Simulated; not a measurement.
TaC (Fm-3m), DFT, r2SCAN, PAW with the program's default frozen-core files, scalar-relativistic.

Command: `dft run input.yaml --threads 1 --pin off --max-ram 3072MiB --backend cpu --events-out ev --progress --plain --runs-dir out`

```yaml
crystal:
  lattice:
    - [0.0, 2.223, 2.223]
    - [2.223, 0.0, 2.223]
    - [2.223, 2.223, 0.0]
  atoms:
    - { symbol: Ta, position: [0.0, 0.0, 0.0], spin: 0.37 }
    - { symbol: C, position: [0.5, 0.5, 0.5] }
magnetization:
  spin_polarized: true
  initial_magnetization: 0.37
  spin_locking: { lock_magnetization: hard }
kpoints:
  mp_grid: { grid: [11, 11, 11] }
scf:
  occupations: { method: fixed }
  max_iter: 100
  lower_state_search: "off"
hamiltonian:
  xc: r2scan
  pseudopotentials: { kind: paw }
output:
  forces: true
  stress: true
  eigenvalues: true
```

Question: How does this run end?

Answer: The input was rejected before any iteration. Fixed occupations need whole electron counts in each spin channel, which a fractional held moment doesn't give.
```
Error: inconsistent input (scf.occupations.method, magnetization.initial_magnetization): a σ = 0 step fill (method: fixed, or a smearing width below the step floor) with lock_magnetization: hard fills the spin channels independently at N_up = (N_el + M)/2 = 8.685 and N_down = (N_el − M)/2 = 8.315 (N_el = 17, M = 0.37) — both must be integers for a σ = 0 step fill; set magnetization.initial_magnetization to an odd integer, or use a smearing method with a finite width, such as fermi_dirac
```

Timing: the run behind this (2 atoms in its input) lasted 0.18 s of wall time on one thread of Arm Neoverse V1, with a peak memory of 0.08 GiB. The host was shared, so the time is rough. The program was a development build.
